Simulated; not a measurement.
## NMR crystallography of CsB3H3: given against relaxed positions

Start: a COD entry.

Space group Fm-3m (No. 225); a = 9.5640 Å.

```
site  Wyckoff  site symmetry       x       y       z
  Cs       8c           -43m  0.2500  0.2500  0.2500
   B      24e           4m.m  0.1274  0.5000  0.5000
   H      24e           4m.m  0.2435  0.5000  0.5000
```

One atom of each set is listed; the run and its k-mesh use a cell of 14 atoms with edges of 6.76, 6.76, 6.76 Å.

The numbers come from a DFT calculation (PBE, plane waves and PAW (field gradients read without the response of the frozen cores, which leaves them typically 4 to 6 % off), scalar-relativistic, 420 eV cutoff, Γ-centred 6×6×6 k-points, Fermi–Dirac smearing 0.05 eV).

The largest force at the start is 2.7 eV/Å. Relaxing the ions at fixed cell moves them by 0.103 Å at most (atom 11, H) and 0.067 Å rms.

```
site  moved (Å)            first shell before             first shell after  V_zz before (10²¹ V/m²)  η before
   B      0.004  1 H at 1.11 Å, 4 B at 1.72 Å  1 H at 1.21 Å, 4 B at 1.73 Å                    -0.77      0.00
   H      0.103                 1 B at 1.11 Å                 1 B at 1.21 Å                     3.06      0.00
```

Task: What are V_zz and η after the relaxation?

Result: 

```
site  V_zz after  η after  change of V_zz
   B       -0.45     0.00           +0.32
   H        1.90     0.00           -1.16
```

The largest change of V_zz is on H, from 3.06 to 1.90. In per cent, |V_zz| changes by -42 on B, -38 on H (all sites that start above 0.5). Sites without a gradient aren't listed. The bond to hydrogen gets longer (H–B from 1.11 to 1.21 Å), and the gradient at hydrogen falls steeply with it.

Timing: of two timed runs behind this (inputs of 14 atoms), the shorter took 7 s of wall time and the longer 24 s, on one thread of Intel Xeon Platinum 8375C (Ice Lake). Launch command: `dft run input.yaml --threads 1 --pin off --max-ram 3072MiB --backend cpu --events-out ev --progress --plain --runs-dir out`. The hosts were shared, so the times are rough. The program was a development build.
